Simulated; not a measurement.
# AlGaN2: an axial (c/a) deformation path

The task, for AlGaN2: look for other minima along an axial (c/a) path.

Method: DFT r2SCAN, scalar-relativistic, plane waves, PAW.

**1. The system as given**

Symmetry: P3m1, No. 156, trigonal system. The conventional cell has a = 3.145 Å, b = 3.145 Å, c = 5.097 Å, α = 90.00°, β = 90.00°, γ = 120.00°. Al (site symmetry 3m) is surrounded by 4 N at 1.89 to 1.90 Å. Around Ga (site symmetry 3m) lie 4 N at 1.93 to 1.96 Å. Around N (site symmetry 3m) lie 3 Al at 1.90 Å and 1 Ga at 1.96 Å. N (site symmetry 3m) has 1 Al at 1.89 Å and 3 Ga at 1.93 Å as nearest neighbours.

Coordinates:

```
CELL_PARAMETERS angstrom
3.14528 0.00000 0.00000
-1.57264 2.72389 0.00000
0.00000 0.00000 5.09689
ATOMIC_POSITIONS crystal
Al 0.00000 0.00000 0.99926
Ga 0.66667 0.33333 0.49717
N 0.66667 0.33333 0.11180
N 0.00000 0.00000 0.62816
```

It goes back to an entry of the Materials Project, which need not be the stable form.

No relaxation comes first: the listed cell is the starting point.

**2. Setting up an axial (c/a) deformation path**

At fixed volume and fractional coordinates, lengths along (0.000, 0.000, 1.000) are scaled against those across it; ρ is that ratio over its starting value.

**3. ρ = 0.850**

The input, input.yaml:

```yaml
crystal:
  lattice:
    - [3.3203716969, 0.0, 0.0]
    - [-1.6601858484, 2.8755262395, 0.0]
    - [0.0, 0.0, 4.573529968]
  atoms:
    - { symbol: Al, position: [0.0, 0.0, 0.99926377] }
    - { symbol: Ga, position: [0.6666666667, 0.3333333333, 0.49717421] }
    - { symbol: "N", position: [0.6666666667, 0.3333333333, 0.11180364] }
    - { symbol: "N", position: [0.0, 0.0, 0.62815839] }
basis:
  ecutwfc: 500
kpoints:
  mp_grid: { grid: [12, 12, 6] }
hamiltonian:
  xc: r2scan
scf:
  occupations: { method: gaussian, width: 0.05 }
output:
  forces: true
  stress: true
  eigenvalues: true
```

Command:

```bash
$ dft run input.yaml --threads 1 --pin off --max-ram 2560MiB --backend cpu --events-out ev --progress --plain --runs-dir out
```

What it wrote (excerpt; [...] marks lines left out):

```text
Warning: RAYON_NUM_THREADS=1 ignored (pool sized by the plan → 1); use --threads N
[...]
Pseudopotentials: kind: paw
Pseudopotential: Al, paw, valence charge 3, recommended cutoff 500 eV (meta_gga), Al.paw
Pseudopotential: Ga, paw, valence charge 13, recommended cutoff 500 eV (meta_gga), Ga.paw
Pseudopotential: N, paw, valence charge 5, recommended cutoff 500 eV (meta_gga), N.paw
Functional definition: r2SCAN
[...]
Crystal: 4 atoms, lattice volume = 43.667 Å³
Basis set: ecut = 500 eV, 1121 PW (Γ), exchange–correlation on 100×100×144 points (64 copies of the dense FFT grid, shifted against one another)
Bands: 17, of which v1, the nominal top of the filled ones, is band 13 counted from 1 (12 counted from 0)
Symmetry: 6 space group operations
Space group: P3m1 (ITA 156), of the structure as read, at distance tolerance 3.5e-5 Å
k-points: 100 of 864 (time reversal used)
[...]
SCF iter   1: F=—  HF=-5103.676065 eV  |F-HF|=—  |Δ(HF+E_count)|=         —  Δρ=1.07e-2  dr2=3.16e-2  dr2_τ=2.78e-1  ethr=1.77e-3  ⟨swp⟩=5.3  Hψ=8693  notcnv=0
[...]
SCF iter   8: F=-5103.777030 eV  HF=-5103.777030 eV  |F-HF|=4.83e-10  |Δ(HF+E_count)|=   1.93e-8  Δρ=3.29e-6  dr2=2.46e-9  dr2_τ=3.96e-10  ethr=3.85e-10  ⟨swp⟩=4.2  Hψ=6184  notcnv=0
[...]
SCF converged after 8 iterations
Free energy (F): -5103.777030 eV
[...]
E sigma→0 (E₀):  -5103.777030 eV
Fermi energy:    9.922613 eV
[...]
--- Forces (eV/Å), atoms counted from 1 ---
  atom   1  Al     0.00000000    -0.00000000     3.47605213
  atom   2  Ga     0.00000000     0.00000000     3.27411261
  atom   3  N      0.00000000     0.00000000    -3.02677790
  atom   4  N     -0.00000000     0.00000000    -3.72341952
[...]
--- Stress (GPa, compression-positive) ---
      -17.956216       0.000000      -0.000000
        0.000000     -17.956216       0.000000
        0.000000       0.000000      56.607616
  P = ⅓ Tr σ = 6.8984 GPa (68.984 kbar)
--- Band table (eV; the first three rows and the last of 100) ---
  k-point 0: bands = ["-8.2808", "-6.7729", "-5.2599", "-5.2599", "-5.0663", "-5.0663", "-3.7512", "2.0475", "6.4859", "6.4859", "8.1020", "8.1020", "8.3474", "11.4979", "13.1821", "18.2785", "18.2785"]
[...]
```

Wall time 17 s (1 thread of Arm Neoverse V2, shared host); peak memory 0.48 GiB.

**4. Point ρ = 1.200**

Changes to input.yaml since step 3:

```diff
@@ -2,5 +2,5 @@
   lattice:
-    - [3.3203716969, 0.0, 0.0]
-    - [-1.6601858484, 2.8755262395, 0.0]
-    - [0.0, 0.0, 4.573529968]
+    - [2.9598242891, 0.0, 0.0]
+    - [-1.4799121445, 2.5632830251, 0.0]
+    - [0.0, 0.0, 5.7556327624]
   atoms:
```

Command:

```bash
$ dft run input.yaml --threads 1 --pin off --max-ram 2560MiB --backend cpu --events-out ev --progress --plain --runs-dir out
```

What it wrote (excerpt; [...] marks lines left out):

```text
[...]
SCF converged after 8 iterations
Free energy (F): -5103.703830 eV
[...]
E sigma→0 (E₀):  -5103.703830 eV
Fermi energy:    9.647316 eV
[...]
--- Forces (eV/Å), atoms counted from 1 ---
  atom   1  Al    -0.00000000    -0.00000000    -0.60581280
  atom   2  Ga     0.00000000    -0.00000000    -0.74982334
  atom   3  N      0.00000000     0.00000000     0.52843829
  atom   4  N      0.00000000     0.00000000     0.82746920
[...]
--- Stress (GPa, compression-positive) ---
       30.550837       0.000000      -0.000000
        0.000000      30.550837      -0.000000
       -0.000000      -0.000000     -35.376936
  P = ⅓ Tr σ = 8.5749 GPa (85.749 kbar)
--- Band table (eV; the first three rows and the last of 100) ---
  k-point 0: bands = ["-8.3971", "-7.1736", "-5.4844", "-5.4844", "-5.1070", "-5.1070", "-4.9178", "1.2801", "7.3975", "7.7792", "7.7792", "8.7559", "8.7559", "10.5377", "16.1612", "17.7703", "19.3086"]
[...]
```

It took 17 s on 1 thread of Arm Neoverse V2, shared host; peak memory 0.49 GiB.

**5. ρ = 0.920**

Changes to input.yaml since step 4:

```diff
@@ -2,5 +2,5 @@
   lattice:
-    - [2.9598242891, 0.0, 0.0]
-    - [-1.4799121445, 2.5632830251, 0.0]
-    - [0.0, 0.0, 5.7556327624]
+    - [3.233928418, 0.0, 0.0]
+    - [-1.616964209, 2.800664164, 0.0]
+    - [0.0, 0.0, 4.821299716]
   atoms:
```

Command:

```bash
$ dft run input.yaml --threads 1 --pin off --max-ram 2560MiB --backend cpu --events-out ev --progress --plain --runs-dir out
```

What it wrote (excerpt; [...] marks lines left out):

```text
Warning: RAYON_NUM_THREADS=1 ignored (pool sized by the plan → 1); use --threads N
[...]
[... 5 set-up lines as earlier in the session ...]
[...]
Crystal: 4 atoms, lattice volume = 43.667 Å³
Basis set: ecut = 500 eV, 1103 PW (Γ), exchange–correlation on 96×96×144 points (64 copies of the dense FFT grid, shifted against one another)
Bands: 17, of which v1, the nominal top of the filled ones, is band 13 counted from 1 (12 counted from 0)
[... 2 set-up lines as earlier in the session ...]
k-points: 100 of 864 (time reversal used)
[...]
SCF iter   8: F=-5104.569891 eV  HF=-5104.569891 eV  |F-HF|=9.34e-10  |Δ(HF+E_count)|=   2.91e-8  Δρ=3.23e-6  dr2=3.04e-9  dr2_τ=3.51e-10  ethr=3.85e-10  ⟨swp⟩=4.0  Hψ=5736  notcnv=0
[...]
SCF converged after 8 iterations
Free energy (F): -5104.569891 eV
[...]
E sigma→0 (E₀):  -5104.569891 eV
Fermi energy:    9.981238 eV
[...]
--- Forces (eV/Å), atoms counted from 1 ---
  atom   1  Al     0.00000000    -0.00000000     1.31099128
  atom   2  Ga     0.00000000     0.00000000     1.25834729
  atom   3  N     -0.00000000     0.00000000    -1.09039003
  atom   4  N     -0.00000000    -0.00000000    -1.47911721
[...]
--- Stress (GPa, compression-positive) ---
      -10.829823       0.000000       0.000000
        0.000000     -10.829823       0.000000
        0.000000       0.000000      25.512091
  P = ⅓ Tr σ = 1.2841 GPa (12.841 kbar)
--- Band table (eV; the first three rows and the last of 100) ---
  k-point 0: bands = ["-8.1860", "-6.7532", "-5.2512", "-5.2512", "-5.0068", "-5.0068", "-4.0606", "1.7969", "6.8098", "6.8098", "8.1709", "8.1709", "8.3207", "11.6417", "13.7898", "18.8826", "18.8826"]
[...]
```

It took 16 s on 1 thread of Arm Neoverse V2, shared host; peak memory 0.47 GiB.

**6. Point ρ = 1.100**

Changes to input.yaml since step 5:

```diff
@@ -2,5 +2,5 @@
   lattice:
-    - [3.233928418, 0.0, 0.0]
-    - [-1.616964209, 2.800664164, 0.0]
-    - [0.0, 0.0, 4.821299716]
+    - [3.0469274735, 0.0, 0.0]
+    - [-1.5234637367, 2.6387165955, 0.0]
+    - [0.0, 0.0, 5.4312613592]
   atoms:
```

Command:

```bash
$ dft run input.yaml --threads 1 --pin off --max-ram 2560MiB --backend cpu --events-out ev --progress --plain --runs-dir out
```

What it wrote (excerpt; [...] marks lines left out):

```text
Warning: RAYON_NUM_THREADS=1 ignored (pool sized by the plan → 1); use --threads N
[...]
[... 5 set-up lines as earlier in the session ...]
[...]
Crystal: 4 atoms, lattice volume = 43.667 Å³
Basis set: ecut = 500 eV, 1147 PW (Γ), exchange–correlation on 96×96×160 points (64 copies of the dense FFT grid, shifted against one another)
Bands: 17, of which v1, the nominal top of the filled ones, is band 13 counted from 1 (12 counted from 0)
[... 2 set-up lines as earlier in the session ...]
k-points: 100 of 864 (time reversal used)
[...]
SCF iter   8: F=-5104.518495 eV  HF=-5104.518495 eV  |F-HF|=1.08e-9  |Δ(HF+E_count)|=   1.69e-8  Δρ=5.72e-6  dr2=6.84e-9  dr2_τ=4.29e-10  ethr=3.85e-10  ⟨swp⟩=4.0  Hψ=5620  notcnv=0
[...]
SCF converged after 8 iterations
Free energy (F): -5104.518495 eV
[...]
E sigma→0 (E₀):  -5104.518495 eV
Fermi energy:    9.909124 eV
[...]
--- Forces (eV/Å), atoms counted from 1 ---
  atom   1  Al     0.00000000     0.00000000    -0.59992354
  atom   2  Ga     0.00000000     0.00000000    -0.62609128
  atom   3  N     -0.00000000    -0.00000000     0.55958723
  atom   4  N     -0.00000000    -0.00000000     0.66616676
[...]
--- Stress (GPa, compression-positive) ---
       14.514375      -0.000000       0.000000
       -0.000000      14.514375       0.000000
        0.000000       0.000000     -22.006182
  P = ⅓ Tr σ = 2.3409 GPa (23.409 kbar)
--- Band table (eV; the first three rows and the last of 100) ---
  k-point 0: bands = ["-8.2489", "-6.9717", "-5.3684", "-5.3684", "-5.0291", "-5.0291", "-4.6658", "1.4123", "7.4609", "7.4609", "7.8175", "8.5019", "8.5019", "11.3158", "15.4383", "18.2191", "19.7298"]
[...]
```

Wall time 13 s (1 thread of Arm Neoverse V2, shared host); peak memory 0.48 GiB.

**7. ρ = 0.960**

Changes to input.yaml since step 6:

```diff
@@ -2,5 +2,5 @@
   lattice:
-    - [3.0469274735, 0.0, 0.0]
-    - [-1.5234637367, 2.6387165955, 0.0]
-    - [0.0, 0.0, 5.4312613592]
+    - [3.1883740624, 0.0, 0.0]
+    - [-1.5941870312, 2.7612129349, 0.0]
+    - [0.0, 0.0, 4.9600539545]
   atoms:
```

Command:

```bash
$ dft run input.yaml --threads 1 --pin off --max-ram 2560MiB --backend cpu --events-out ev --progress --plain --runs-dir out
```

What it wrote (excerpt; [...] marks lines left out):

```text
[...]
SCF converged after 8 iterations
Free energy (F): -5104.776747 eV
[...]
E sigma→0 (E₀):  -5104.776747 eV
Fermi energy:    9.967200 eV
[...]
--- Forces (eV/Å), atoms counted from 1 ---
  atom   1  Al    -0.00000000     0.00000000     0.53963534
  atom   2  Ga     0.00000000    -0.00000000     0.53075284
  atom   3  N     -0.00000000     0.00000000    -0.40977928
  atom   4  N     -0.00000000     0.00000000    -0.66052587
[...]
--- Stress (GPa, compression-positive) ---
       -5.868460      -0.000000      -0.000000
        0.000000      -5.868460       0.000000
       -0.000000       0.000000      11.468505
  P = ⅓ Tr σ = -0.0895 GPa (-0.895 kbar)
--- Band table (eV; the first three rows and the last of 100) ---
  k-point 0: bands = ["-8.1689", "-6.7730", "-5.2630", "-5.2630", "-4.9938", "-4.9938", "-4.2183", "1.6852", "6.9725", "6.9725", "8.2257", "8.2257", "8.2536", "11.6808", "14.1593", "19.0763", "19.2439"]
[...]
```

Wall time 15 s (1 thread of Arm Neoverse V2, shared host); peak memory 0.48 GiB.

**8. At ρ = 1.050**

Changes to input.yaml since step 7:

```diff
@@ -2,5 +2,5 @@
   lattice:
-    - [3.1883740624, 0.0, 0.0]
-    - [-1.5941870312, 2.7612129349, 0.0]
-    - [0.0, 0.0, 4.9600539545]
+    - [3.0945434062, 0.0, 0.0]
+    - [-1.5472717031, 2.6799532029, 0.0]
+    - [0.0, 0.0, 5.265404958]
   atoms:
```

Command:

```bash
$ dft run input.yaml --threads 1 --pin off --max-ram 2560MiB --backend cpu --events-out ev --progress --plain --runs-dir out
```

What it wrote (excerpt; [...] marks lines left out):

```text
[...]
SCF converged after 8 iterations
Free energy (F): -5104.755002 eV
[...]
E sigma→0 (E₀):  -5104.755002 eV
Fermi energy:    9.971082 eV
[...]
--- Forces (eV/Å), atoms counted from 1 ---
  atom   1  Al     0.00000000     0.00000000    -0.39868366
  atom   2  Ga     0.00000000    -0.00000000    -0.39381888
  atom   3  N      0.00000000     0.00000000     0.39871753
  atom   4  N      0.00000000     0.00000000     0.39369321
[...]
--- Stress (GPa, compression-positive) ---
        6.839608       0.000000       0.000000
        0.000000       6.839608      -0.000000
        0.000000      -0.000000     -12.412737
  P = ⅓ Tr σ = 0.4222 GPa (4.222 kbar)
--- Band table (eV; the first three rows and the last of 100) ---
  k-point 0: bands = ["-8.1998", "-6.8833", "-5.3214", "-5.3214", "-5.0046", "-5.0046", "-4.5223", "1.4936", "7.2965", "7.2965", "8.0006", "8.3899", "8.3899", "11.5517", "14.9958", "18.5079", "20.0792"]
[...]
```

Wall time 13 s (1 thread of Arm Neoverse V2, shared host); peak memory 0.48 GiB.

**9. At ρ = 0.800**

Changes to input.yaml since step 8:

```diff
@@ -2,5 +2,5 @@
   lattice:
-    - [3.0945434062, 0.0, 0.0]
-    - [-1.5472717031, 2.6799532029, 0.0]
-    - [0.0, 0.0, 5.265404958]
+    - [3.3881530192, 0.0, 0.0]
+    - [-1.6940765096, 2.9342265866, 0.0]
+    - [0.0, 0.0, 4.3923698653]
   atoms:
```

Command:

```bash
$ dft run input.yaml --threads 1 --pin off --max-ram 2560MiB --backend cpu --events-out ev --progress --plain --runs-dir out
```

What it wrote (excerpt; [...] marks lines left out):

```text
[...]
SCF converged after 8 iterations
Free energy (F): -5102.782468 eV
[...]
E sigma→0 (E₀):  -5102.782468 eV
Fermi energy:    9.848702 eV
[...]
--- Forces (eV/Å), atoms counted from 1 ---
  atom   1  Al     0.00000000    -0.00000000     5.92957148
  atom   2  Ga     0.00000000     0.00000000     5.55424484
  atom   3  N     -0.00000000     0.00000000    -5.24835379
  atom   4  N     -0.00000000     0.00000000    -6.23548051
[...]
--- Stress (GPa, compression-positive) ---
      -21.355756       0.000000       0.000000
        0.000000     -21.355756       0.000000
        0.000000       0.000000      85.020197
  P = ⅓ Tr σ = 14.1029 GPa (141.029 kbar)
--- Band table (eV; the first three rows and the last of 100) ---
  k-point 0: bands = ["-8.4197", "-6.8305", "-5.2972", "-5.2972", "-5.1478", "-5.1478", "-3.5108", "2.2786", "6.2171", "6.2171", "8.0681", "8.0681", "8.2852", "11.3720", "12.8089", "17.8812", "17.8812"]
[...]
```

Wall time 16 s (1 thread of Arm Neoverse V2, shared host); peak memory 0.48 GiB.

**10. ρ = 1.300**

Changes to input.yaml since step 9:

```diff
@@ -2,5 +2,5 @@
   lattice:
-    - [3.3881530192, 0.0, 0.0]
-    - [-1.6940765096, 2.9342265866, 0.0]
-    - [0.0, 0.0, 4.3923698653]
+    - [2.8818977042, 0.0, 0.0]
+    - [-1.4409488521, 2.495796623, 0.0]
+    - [0.0, 0.0, 6.0711059709]
   atoms:
```

Command:

```bash
$ dft run input.yaml --threads 1 --pin off --max-ram 2560MiB --backend cpu --events-out ev --progress --plain --runs-dir out
```

What it wrote (excerpt; [...] marks lines left out):

```text
Warning: RAYON_NUM_THREADS=1 ignored (pool sized by the plan → 1); use --threads N
[...]
[... 5 set-up lines as earlier in the session ...]
[...]
Crystal: 4 atoms, lattice volume = 43.667 Å³
Basis set: ecut = 500 eV, 1115 PW (Γ), exchange–correlation on 96×96×180 points (64 copies of the dense FFT grid, shifted against one another)
Bands: 17, of which v1, the nominal top of the filled ones, is band 13 counted from 1 (12 counted from 0)
[... 2 set-up lines as earlier in the session ...]
k-points: 100 of 864 (time reversal used)
[...]
SCF iter   8: F=-5102.567846 eV  HF=-5102.567846 eV  |F-HF|=7.17e-8  |Δ(HF+E_count)|=   3.18e-7  Δρ=1.48e-5  dr2=9.65e-8  dr2_τ=1.02e-8  ethr=3.85e-10  ⟨swp⟩=5.0  Hψ=7792  notcnv=0
[...]
SCF converged after 8 iterations
Free energy (F): -5102.567846 eV
[...]
E sigma→0 (E₀):  -5102.567846 eV
Fermi energy:    9.302210 eV
[...]
--- Forces (eV/Å), atoms counted from 1 ---
  atom   1  Al    -0.00000000     0.00000000    -0.32357512
  atom   2  Ga     0.00000000     0.00000000    -0.63036943
  atom   3  N      0.00000000     0.00000000     0.24393881
  atom   4  N      0.00000000     0.00000000     0.71001968
[...]
--- Stress (GPa, compression-positive) ---
       46.862464       0.000000       0.000000
        0.000000      46.862464       0.000000
       -0.000000       0.000000     -42.897675
  P = ⅓ Tr σ = 16.9424 GPa (169.424 kbar)
--- Band table (eV; the first three rows and the last of 100) ---
  k-point 0: bands = ["-8.5934", "-7.3788", "-5.6206", "-5.6206", "-5.2133", "-5.2133", "-5.1456", "1.1662", "6.9314", "8.1037", "8.1037", "9.0336", "9.0336", "9.5649", "16.2350", "17.7846", "19.5212"]
[...]
```

Run time: 16 s. Hardware: 1 thread of Arm Neoverse V2, shared host; peak memory 0.49 GiB.

**11. The scan collected**

The scan, with free energies counted from the undisturbed cell:

```tsv
ρ	ΔE (meV/atom)	pressure (GPa)	gap on the mesh (eV)	space group
0.800	514.6	14.1	3.05	P3m1
0.850	266.0	6.9	3.15	P3m1
0.920	67.7	1.3	3.32	P3m1
0.960	16.0	-0.1	3.43	P3m1
1.000	0.0	-0.4	3.37	P3m1
1.050	21.5	0.4	3.16	P3m1
1.100	80.6	2.3	2.81	P3m1
1.200	284.3	8.6	1.78	P3m1
1.300	568.3	16.9	0.53	P3m1
```

**12. What came out**

| quantity | value |
| --- | --- |
| highest point | 568.3 meV/atom at ρ = 1.300 |

What this shows: The undisturbed cell stays the lowest of the sampled points. No sampled point inside the path is a dip, apart from those named. The gap on the mesh stays between 0.53 and 3.43 eV.
